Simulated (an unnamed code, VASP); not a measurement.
## YN: VASP beside the unnamed code

INCAR

```
SYSTEM = YN
ALGO = Normal
EDIFF = 1E-7
ENCUT = 520
GGA = PE
ISIF = 2
ISMEAR = -1
LASPH = .True.
LCHARG = .False.
LREAL = .False.
LWAVE = .False.
NBANDS = 15
NELM = 60
PREC = Accurate
SIGMA = 0.05
```

Contents of KPOINTS:

```
k-points
0
Gamma
  9 9 9
  0 0 0
```

POSCAR

```
YN
1.0
    0.0000000000      2.5939371588      2.5939371588
    2.5939371588      0.0000000000      2.5939371588
    2.5939371588      2.5939371588      0.0000000000
Y N
1 1
Direct
    0.0000000000      0.0000000000      0.0000000000
    0.2500000000      0.2500000000      0.2500000000
```

input.yaml

```yaml
crystal:
  lattice:
    - [0.0, 2.5939371588, 2.5939371588]
    - [2.5939371588, 0.0, 2.5939371588]
    - [2.5939371588, 2.5939371588, 0.0]
  atoms:
    - { symbol: "Y", position: [0.0, 0.0, 0.0] }
    - { symbol: "N", position: [0.25, 0.25, 0.25] }
hamiltonian:
  xc: pbe
  pseudopotentials: { kind: paw }
kpoints:
  mp_grid: { grid: [9, 9, 9] }
scf:
  occupations: { method: fermi_dirac, width: 0.05 }
output:
  forces: true
  stress: true
  eigenvalues: true
```

Change from the starting cell: volume scaled by 0.94.

Alike in both runs: task single point; functional PBE; k mesh 9 × 9 × 9; occupations fermi-dirac, width 0.05 eV; no spin polarisation.

|  | VASP | unnamed code |
| --- | --- | --- |
| version | VASP 6.6.1 | unnamed code |
| potentials or method | VASP PAW PBE potentials, release 64 (Y_sv, N) | unnamed-code PAW |
| plane-wave cutoff (eV) | 520 | 420 |
| valence electrons in the cell | 16 | 16 |

The unnamed code gave:

| Quantity | Value |
| --- | --- |
| gap on the k mesh at the Fermi level (eV) | 2.26 |
| least direct gap on the mesh (eV) | 2.36 |
| pressure (GPa) | 6.5 |

Estimate VASP's values.

gap on the k mesh at the Fermi level (eV): 2.24; least direct gap on the mesh (eV): 2.35; pressure (GPa): 6.3.

The functional is the same, so the differences come from potentials, cutoffs and numerics.

Caveats: an odd mesh through Γ misses points on the zone boundary, where band edges often lie (VASP); odd divisions of the mesh miss points on the zone boundary, where band edges often lie, so the gap on the mesh can be too wide (unnamed code).

Time and hardware:

|  | VASP | unnamed code |
| --- | --- | --- |
| wall time | not given | 2.7 s |
| run on | 1 core | 2 threads |
| processor | Intel Xeon Platinum 8488C (Sapphire Rapids) | AMD EPYC (Zen 3) |
| launch command | `mpirun -np 1 vasp_std > vasp.out` | `dft run input.yaml --threads 2 --pin off --max-ram 5120MiB --backend cpu --events-out ev --progress --plain --runs-dir out` |

Each time is that of a single run on a host shared with other jobs, which can slow it. A time includes anything else that the run computed. The unnamed code was a development build.
